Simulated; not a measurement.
# InP (F-43m): settings compared

Aim: see how the results for InP move with the level of theory and the settings. Levels: PBE0, PBEsol. Tasks: single point.

Program: an electronic-structure code. These are calculated values, not measurements. Logs are shortened: lines on timing, memory, paths and dates and some standing lists are left out, and cuts for length are marked.

**What was measured.**

A printed reference work, data compilation reports, for a bulk crystal of InP at 1.6 K: band gap 1.4236 eV (direct).

The results are compared with them further down.

### Step 1. The crystal as given

It takes space group F-43m (No. 216, cubic). Conventional cell: a = 5.861 Å, b = 5.861 Å, c = 5.861 Å, α = 90.00°, β = 90.00°, γ = 90.00°. In (site symmetry -43m) is surrounded by 4 P at 2.54 Å. P (site symmetry -43m) is surrounded by 4 In at 2.54 Å.

### Step 2. Single point, PBE0, spin-orbit coupling, no magnetisation

The input, input.yaml:

```yaml
crystal:
  lattice:
    - [0.0, 2.9305, 2.9305]
    - [2.9305, 0.0, 2.9305]
    - [2.9305, 2.9305, 0.0]
  atoms:
    - { symbol: In, position: [0.0, 0.0, 0.0] }
    - { symbol: P, position: [0.75, 0.75, 0.75] }
hamiltonian:
  xc: pbe0
  pseudopotentials: { kind: paw_fr }
magnetization:
  noncollinear: true
  spin_orbit: true
kpoints:
  mp_grid: { grid: [4, 4, 4] }
scf:
  occupations: { method: fermi_dirac, width: 0.05 }
output:
  forces: true
  stress: true
  eigenvalues: true
```

Potentials or basis: built-in PAW.

Launch:

```console
dft run input.yaml --threads 2 --pin off --max-ram 5632MiB --backend cpu --events-out ev --progress --plain --runs-dir out
```

The program printed:

```text
Warning: output.stress: scf.convergence.dr2_threshold = 1e-7 eV (the SCF's general default) is looser than the 2e-10 eV advised for a printed stress (1e-10 eV for each atom of the cell: 2). What an SCF threshold leaves in a stress goes as its square root, and in the free energy as the threshold itself, and one threshold admits the most on a small cell: of the crystals measured, under no hybrid functional and no lock of the moments, on runs that ended without the residual-converged pass, on stresses that held no estimate of that error, the worst erred by over 100 MPa in a component at 1e-7 eV an atom and by under 5 at 1e-10. Set scf.convergence.dr2_threshold to 2e-10 eV or tighter. The threshold is an SCF's pass mark: one that does not reach it within its budget of iterations ends unconverged, or closes short of it on a stop that the run arms, and scf.convergence.dr2_threshold's page says what that costs each kind of run
Warning: output.stress: scf.exx.energy_threshold = 1e-6 eV is looser than the 2e-8 eV advised for a stress under a hybrid functional (1e-8 eV for each atom of the cell: 2). Every SCF of the exchange loop can meet its threshold on dr2 while the loop round them stops early: no threshold on dr2 bounds what that leaves in the stress. Set scf.exx.energy_threshold to 2e-8 eV or tighter. The threshold is the loop's pass mark: a loop that does not reach it within its budget of cycles ends unconverged, and scf.exx.energy_threshold's page has the law
Warning: RAYON_NUM_THREADS=2 ignored (pool sized by the plan → 2); use --threads N
Engine: dft, x86_64-unknown-linux-gnu
Pseudopotentials: kind: paw_fr
Pseudopotential: In, paw_fr, valence charge 13, recommended cutoff 420 eV (normal), In.paw#standard-fr
Pseudopotential: P, paw_fr, valence charge 5, recommended cutoff 420 eV (normal), P.paw#standard-fr
Functional definition: PBE0
  parameter a = 0.25
  parameter kappa = 0.804
  parameter beta = 0.06672455060314922
  exchange = (1 - a)*pbe_x(kappa = kappa, mu = beta*pi^2/3) + a*exact_x
  correlation = pbe_c(beta = beta)
non-collinear run that drives no moment, with spin-orbit: no starting moment large enough to seed its density (crystal.atoms[].spin), no starting occupations that ask for one, no magnetisation constraint and no magnetic field, so the semilocal B_xc is pinned to zero
Crystal: 2 atoms, lattice volume = 50.333 Å³
Basis set: ecut = 420 eV, 941 PW (Γ), exchange–correlation on 60×60×60 points (8 copies of the dense FFT grid, shifted against one another)
Bands: 26, of which v1, the nominal top of the filled ones, is band 18 counted from 1 (17 counted from 0)
Symmetry: 24 space group operations + 24 with time reversal
Magnetic group: BNS 216.75 (UNI 1577), of the structure as read, at distance tolerance 3.7e-5 Å
k-points: 8 of 64 (time reversal used)
Projection manifold: j_resolved (fully-relativistic pseudo-atomic orbitals)
Non-local potential: In, projectors of the file, l = 0: 2, l = 1: 4, l = 2: 4, l = 3: 4
Non-local potential: P, projectors of the file, l = 0: 2, l = 1: 4, l = 2: 4
PAW form: soft (Blöchl's): semilocal exchange-correlation on the pseudo side does not see the compensation charge
PAW frozen core: In, regenerated for the run's functional, and the local potential with it (the file was generated under x = pbe(κ = 0.804, μ = 0.2195149727645171), c = pbe(β = 0.06672455060314922))
PAW frozen core: P, regenerated for the run's functional, and the local potential with it (the file was generated under x = pbe(κ = 0.804, μ = 0.2195149727645171), c = pbe(β = 0.06672455060314922))
PAW one-centre angular grid: In, 590 points (default); XC on 64 Gauss nodes
PAW one-centre angular grid: P, 110 points (default); XC on 64 Gauss nodes
Initial density: superposition of atomic densities (chi_scale 0.1, normalization cell, long waves kept (reshape's long-wave potential 0.00 eV rms))
Initial wavefunctions: pseudopotential atomic-orbital guess
Functional: x = pbe(κ = 0.804, μ = 0.2195149727645171), c = pbe(β = 0.06672455060314922), warm-up for x = 0.75 pbe(κ = 0.804, μ = 0.2195149727645171) + 0.25 exact, c = pbe(β = 0.06672455060314922)
SCF iter   1: F=—  HF=-6356.019090 eV  |F-HF|=—  |Δ(HF+E_count)|=         —  Δρ=3.62e-2  dr2=9.49e-1  dr2_m=0.00e0 (ungated)  ethr=1.00e-1  |M|=0.00e0 ∫|m|=0.00e0 μB  |m|>n=0.0e0 m-floor=0.0e0 τ_xc=0.0e0  β_m=0.30  ⟨swp⟩=4.5  Hψ=791  notcnv=0
preconditioner: auto → none  [insulator: Δε(μ)=0.966 eV  Ē_g=14.470 eV  σ=0.050 eV  W_gap=1.00  n_scr=14 (ndim 8)  ℏωp=22.2 eV  f_vac=0.000  D(μ)=0.00/eV (n_scr^D=0)]
SCF iter   2: F=—  HF=-6355.815528 eV  |F-HF|=—  |Δ(HF+E_count)|=   2.04e-1  Δρ=2.26e-2  dr2=2.29e-1  dr2_m=0.00e0 (ungated)  ethr=5.27e-3  |M|=0.00e0 ∫|m|=0.00e0 μB  |m|>n=0.0e0 m-floor=0.0e0 τ_xc=0.0e0  β_m=0.43  ⟨swp⟩=3.0  Hψ=467  notcnv=0
iter 3 solved again at ethr=1.01e-4 eV; its pass at ethr=1.27e-3 eV (dr2=1.81e-2 eV) is discarded
SCF iter   3: F=—  HF=-6355.797448 eV  |F-HF|=—  |Δ(HF+E_count)|=   1.81e-2  Δρ=7.55e-3  dr2=1.85e-2  dr2_m=0.00e0 (ungated)  ethr=1.01e-4  |M|=0.00e0 ∫|m|=0.00e0 μB  |m|>n=0.0e0 m-floor=0.0e0 τ_xc=0.0e0  β_m=0.56  ⟨swp⟩=3.6  Hψ=979  notcnv=0  defer=2
SCF iter   4: F=—  HF=-6355.798384 eV  |F-HF|=—  |Δ(HF+E_count)|=   9.35e-4  Δρ=1.74e-3  dr2=1.09e-3  dr2_m=0.00e0 (ungated)  ethr=1.01e-4  |M|=0.00e0 ∫|m|=0.00e0 μB  |m|>n=0.0e0 m-floor=0.0e0 τ_xc=0.0e0  β_m=0.55  ⟨swp⟩=3.0  Hψ=435  notcnv=0
SCF iter   5: F=—  HF=-6355.798534 eV  |F-HF|=—  |Δ(HF+E_count)|=   1.50e-4  Δρ=3.87e-4  dr2=7.44e-5  dr2_m=0.00e0 (ungated)  ethr=6.07e-6  |M|=0.00e0 ∫|m|=0.00e0 μB  |m|>n=0.0e0 m-floor=0.0e0 τ_xc=0.0e0  β_m=0.77  ⟨swp⟩=3.5  Hψ=488  notcnv=0
SCF iter   6: F=-6355.798521 eV  HF=-6355.798548 eV  |F-HF|=2.75e-5  |Δ(HF+E_count)|=   1.43e-5  Δρ=2.13e-4  dr2=3.61e-5  dr2_m=0.00e0 (ungated)  ethr=4.14e-7  |M|=0.00e0 ∫|m|=0.00e0 μB  |m|>n=0.0e0 m-floor=0.0e0 τ_xc=0.0e0  ⟨swp⟩=4.1  Hψ=453  notcnv=0
SCF 1 stopped early in 6 iterations: F = -6355.798521 eV  dr2 = 3.61e-5
Projection manifold: j_resolved (fully-relativistic pseudo-atomic orbitals)
Initial density: handed on by an earlier stage of this run
Initial wavefunctions: those handed on with the density
Functional: x = 0.75 pbe(κ = 0.804, μ = 0.2195149727645171) + 0.25 exact, c = pbe(β = 0.06672455060314922)
Frozen-core exchange: fock
SCF iter   1: F=—  HF=-6355.919526 eV  |F-HF|=—  |Δ(HF+E_count)|=         —  Δρ=4.80e-3  dr2=6.99e-3  dr2_m=0.00e0 (ungated)  ethr=2.01e-6  |M|=0.00e0 ∫|m|=0.00e0 μB  |m|>n=0.0e0 m-floor=0.0e0 τ_xc=0.0e0  β_m=0.30  ⟨swp⟩=7.0  Hψ=1125  notcnv=0
preconditioner: auto → none  [insulator: Δε(μ)=2.082 eV  Ē_g=17.514 eV  σ=0.050 eV  W_gap=1.00  n_scr=14 (ndim 8)  ℏωp=22.2 eV  f_vac=0.018  D(μ)=0.00/eV (n_scr^D=0)]
SCF iter   2: F=—  HF=-6355.918058 eV  |F-HF|=—  |Δ(HF+E_count)|=   1.47e-3  Δρ=1.74e-3  dr2=1.95e-3  dr2_m=0.00e0 (ungated)  ethr=2.01e-6  |M|=0.00e0 ∫|m|=0.00e0 μB  |m|>n=0.0e0 m-floor=0.0e0 τ_xc=0.0e0  β_m=0.65  ⟨swp⟩=4.0  Hψ=636  notcnv=0
SCF iter   3: F=—  HF=-6355.918026 eV  |F-HF|=—  |Δ(HF+E_count)|=   3.22e-5  Δρ=1.02e-3  dr2=1.56e-3  dr2_m=0.00e0 (ungated)  ethr=2.01e-6  |M|=0.00e0 ∫|m|=0.00e0 μB  |m|>n=0.0e0 m-floor=0.0e0 τ_xc=0.0e0  β_m=0.59  ⟨swp⟩=4.0  Hψ=527  notcnv=0
SCF iter   4: F=—  HF=-6355.925171 eV  |F-HF|=—  |Δ(HF+E_count)|=   7.15e-3  Δρ=6.63e-4  dr2=1.63e-4  dr2_m=0.00e0 (ungated)  ethr=2.01e-6  |M|=0.00e0 ∫|m|=0.00e0 μB  |m|>n=0.0e0 m-floor=0.0e0 τ_xc=0.0e0  β_m=0.59  ⟨swp⟩=4.4  Hψ=652  notcnv=0
SCF iter   5: F=—  HF=-6355.925147 eV  |F-HF|=—  |Δ(HF+E_count)|=   2.39e-5  Δρ=1.35e-4  dr2=5.57e-5  dr2_m=0.00e0 (ungated)  ethr=6.43e-7  |M|=0.00e0 ∫|m|=0.00e0 μB  |m|>n=0.0e0 m-floor=0.0e0 τ_xc=0.0e0  β_m=0.74  ⟨swp⟩=2.0  Hψ=364  notcnv=0
SCF iter   6: F=—  HF=-6355.925408 eV  |F-HF|=—  |Δ(HF+E_count)|=   2.61e-4  Δρ=2.12e-4  dr2=2.78e-5  dr2_m=0.00e0 (ungated)  ethr=2.65e-8  |M|=0.00e0 ∫|m|=0.00e0 μB  |m|>n=0.0e0 m-floor=0.0e0 τ_xc=0.0e0  β_m=0.74  ⟨swp⟩=4.9  Hψ=783  notcnv=0
SCF iter   7: F=-6355.925399 eV  HF=-6355.925399 eV  |F-HF|=4.26e-7  |Δ(HF+E_count)|=   8.92e-6  Δρ=2.44e-5  dr2=3.64e-6  dr2_m=0.00e0 (ungated)  ethr=2.65e-8  |M|=0.00e0 ∫|m|=0.00e0 μB  |m|>n=0.0e0 m-floor=0.0e0 τ_xc=0.0e0  ⟨swp⟩=3.6  Hψ=504  notcnv=0
SCF 2 stopped early in 7 iterations: F = -6355.925399 eV  dr2 = 3.64e-6
hybrid outer 1: dexx = +8.622e-3 eV, tail = 1.14e-5 eV
Projection manifold: j_resolved (fully-relativistic pseudo-atomic orbitals)
Frozen-core exchange: fock
SCF iter   1: F=—  HF=-6355.925323 eV  |F-HF|=—  |Δ(HF+E_count)|=         —  Δρ=2.78e-5  dr2=5.35e-7  dr2_m=0.00e0 (ungated)  ethr=3.15e-7  |M|=0.00e0 ∫|m|=0.00e0 μB  |m|>n=0.0e0 m-floor=0.0e0 τ_xc=0.0e0  β_m=0.30  ⟨swp⟩=4.5  Hψ=515  notcnv=0
preconditioner: auto → none  [insulator: Δε(μ)=2.165 eV  Ē_g=17.492 eV  σ=0.050 eV  W_gap=1.00  n_scr=14 (ndim 8)  ℏωp=22.2 eV  f_vac=0.019  D(μ)=0.00/eV (n_scr^D=0)]
SCF iter   2: F=—  HF=-6355.925323 eV  |F-HF|=—  |Δ(HF+E_count)|=   9.06e-8  Δρ=7.98e-6  dr2=6.24e-8  dr2_m=0.00e0 (ungated)  ethr=2.72e-9  |M|=0.00e0 ∫|m|=0.00e0 μB  |m|>n=0.0e0 m-floor=0.0e0 τ_xc=0.0e0  β_m=0.65  ⟨swp⟩=3.9  Hψ=529  notcnv=0
SCF iter   3: F=-6355.925323 eV  HF=-6355.925323 eV  |F-HF|=3.51e-9  |Δ(HF+E_count)|=   2.01e-7  Δρ=5.42e-6  dr2=9.59e-9  dr2_m=0.00e0 (ungated)  ethr=1.08e-10  |M|=0.00e0 ∫|m|=0.00e0 μB  |m|>n=0.0e0 m-floor=0.0e0 τ_xc=0.0e0  ⟨swp⟩=4.2  Hψ=658  notcnv=0
SCF 3 converged in 3 iterations: F = -6355.925323 eV  dr2 = 9.59e-9
  Residual-converged pass: ⟨swp⟩=2.5  Hψ=360  notcnv=0  max |occ|·‖R‖ = 2.4e-6 eV (tolerance 2.4e-6 eV)  dr2=9.54e-9  dr2_m=0.00e0 (ungated)  dr2_onsite=9.76e-10  max |Δocc| = 1.6e-19
hybrid outer 2: dexx = +2.580e-7 eV, tail = 2.44e-8 eV, Δε = 2.12e-3 eV (about 1.39e-4 eV left of the loop's levels)
hybrid SCF converged: 2 outer / 10 inner (+6 warm-up), last move |dexx| = 2.58e-7 eV, tail = 2.44e-8 eV
Magnetization: |M| = 0.0000 μB,  M = (+0.0000, +0.0000, +0.0000) μB
Absolute magnetization: 0.0000 μB (∫|m|)
  site 0: m = (+0.0000, +0.0000, +0.0000) μB, |m| = 0.0000 μB  (R = 1.05 Å)
  site 1: m = (+0.0000, +0.0000, +0.0000) μB, |m| = 0.0000 μB  (R = 1.05 Å)
Free energy (F): -6355.925323 eV
Frozen-core exchange: fock
Harris-Foulkes:  -6355.925323 eV  (|F-HF|=3.51e-9)
Internal energy: -6355.925323 eV  (E = F + TS)
E sigma→0 (E₀):  -6355.925323 eV
Fermi energy:    7.380275 eV
--- Per-component energies (eV) ---
  E_band       = -87.578904
  E_kinetic    = 314.269631
  E_local      = -1399.036776  (includes V_loc(G=0)·N_el)
  E_nonlocal   = 401.097593
  E_hartree    = 553.469224
  E_xc         = -212.826725
  E_vxc        = -123.715000  (∫ρ·V_xc dr)
  E_exx        = -47.920163  (= α·E_x^exact, valence–valence)
  E_paw        = -4744.725840  (= ΣΔE_a)
  E_vpaw       = -291.293404  (= ΣTr[D̂ρ^β])
  E_aug_tail   = 0.000030  (compensation charges beyond the density's cutoff)
  E_ewald      = -1220.708286
  E_core_change = 0.455989  (= ΣΔE_core)
  E_smearing   = -0.000000  (= −TS)
  E_closure    = 0.000001  (closes the sum)
  Σ components = -6355.925323   (vs F -6355.925323, Δ=0.00e0)
--- Forces (eV/Å), atoms counted from 1 ---
  atom   1  In    -0.00000000     0.00000000     0.00000000
  atom   2  P      0.00000000     0.00000000     0.00000000
  max |Σ_I F_I| component: 1.85e-16 eV/Å
--- Stress (GPa, compression-positive) ---
        1.435362       0.000000      -0.000000
       -0.000000       1.435362       0.000000
       -0.000000       0.000000       1.435362
  P = ⅓ Tr σ = 1.4354 GPa (14.354 kbar)
--- Band table (eV; the first three rows and the last of 8) ---
  k-point 0: bands = ["-10.2214", "-10.2214", "-10.2214", "-10.2214", "-9.4155", "-9.4155", "-9.3043", "-9.3043", "-9.3043", "-9.3043", "-6.5638", "-6.5638", "6.1589", "6.1589", "6.2795", "6.2795", "6.2795", "6.2795", "8.4442", "8.4442", "11.5432", "11.5432", "12.0050", "12.0050", "12.0050", "12.0050"]
  k-point 1: bands = ["-10.2298", "-10.2298", "-10.2210", "-10.2100", "-9.4183", "-9.4183", "-9.3278", "-9.3278", "-9.2900", "-9.2766", "-5.8265", "-5.8265", "2.5130", "2.5130", "5.5736", "5.5736", "5.6781", "5.6923", "9.5221", "9.5221", "12.4720", "12.4720", "12.7299", "12.7362", "13.2161", "13.2161"]
  k-point 2: bands = ["-10.2416", "-10.2416", "-10.2106", "-10.2106", "-9.4161", "-9.4161", "-9.3477", "-9.3477", "-9.2607", "-9.2607", "-4.6808", "-4.6808", "-0.0872", "-0.0872", "5.0939", "5.0939", "5.2233", "5.2233", "9.1997", "9.1997", "12.5178", "12.5178", "12.6760", "12.6760", "14.9876", "14.9876"]
  k-point 7: bands = ["-10.3075", "-10.2359", "-10.1790", "-10.1641", "-9.5150", "-9.3445", "-9.3331", "-9.3049", "-9.2727", "-9.2694", "-3.8866", "-3.8778", "0.1029", "0.1185", "2.8938", "2.9736", "3.0425", "3.1207", "11.9814", "11.9880", "12.3663", "12.3921", "13.3292", "13.5629", "13.9651", "14.0117"]
```

Wall time 68 s (2 threads of Intel Xeon at 2.70GHz, shared host); peak memory 1 GiB.

What came out:

| Property | Result |
| --- | --- |
| Free energy | -6355.9253 eV |
| Pressure | 1.4 GPa |
| Band gap on the k mesh | 2.16 eV, direct |

Caveat: the k mesh is coarse (spacing up to 0.46 Å⁻¹), so the values aren't converged, least of all with exact exchange; the PAW data sets come from PBE, with cores solved anew for the run's functional, which leaves a small shift of forces and pressure; the thresholds are loose for stress.

### Step 3. Single point, PBEsol

The input, input.yaml:

```yaml
crystal:
  lattice:
    - [0.0, 2.9305, 2.9305]
    - [2.9305, 0.0, 2.9305]
    - [2.9305, 2.9305, 0.0]
  atoms:
    - { symbol: In, position: [0.0, 0.0, 0.0] }
    - { symbol: P, position: [0.75, 0.75, 0.75] }
hamiltonian:
  xc: pbesol
  pseudopotentials: { kind: paw }
kpoints:
  mp_grid: { grid: [8, 8, 8] }
scf:
  occupations: { method: gaussian, width: 0.05 }
output:
  forces: true
  stress: true
  eigenvalues: true
```

Potentials or basis: built-in PAW.

Launch:

```console
dft run input.yaml --threads 2 --pin off --max-ram 5632MiB --backend cpu --events-out ev --progress --plain --runs-dir out
```

Run time: 1.2 s. Hardware: 2 threads of Intel Xeon at 2.70GHz, shared host; peak memory 0.34 GiB.

The run converged. Its results:

```
Free energy            : -6265.8642 eV
Pressure               : 0.6 GPa
Band gap on the k mesh : 0.62 eV, direct
```

Levels at points of the mesh, in eV from the valence-band top:
```tsv
k point	band 6	band 7	band 8	band 9	band 10	band 11	band 12	band 13
(0.00, 0.00, 0.00)	-11.55	0.00	0.00	0.00	0.62	4.01	4.01	4.01
(0.00, 0.00, -0.50)	-9.80	-5.80	-0.98	-0.98	1.40	4.73	4.73	6.95
(0.00, -0.50, -0.50)	-9.13	-5.81	-2.35	-2.35	1.63	2.17	9.09	9.52
```

Caveat: spin-orbit coupling is left out, which moves the levels of the heavy elements; the PAW data sets come from PBE, with cores solved anew for the run's functional, which leaves a small shift of forces and pressure.

### Step 4. How close it comes

Step 3. Measured gap of InP: 1.4236 eV (direct; 1.6 K; a printed reference work, data compilation). This calculation gives 0.62 eV (-0.81 eV). Spin-orbit coupling on In is left out. The value is that of PBEsol, without temperature or zero-point motion. Semilocal functionals fall short of measured gaps as a rule.
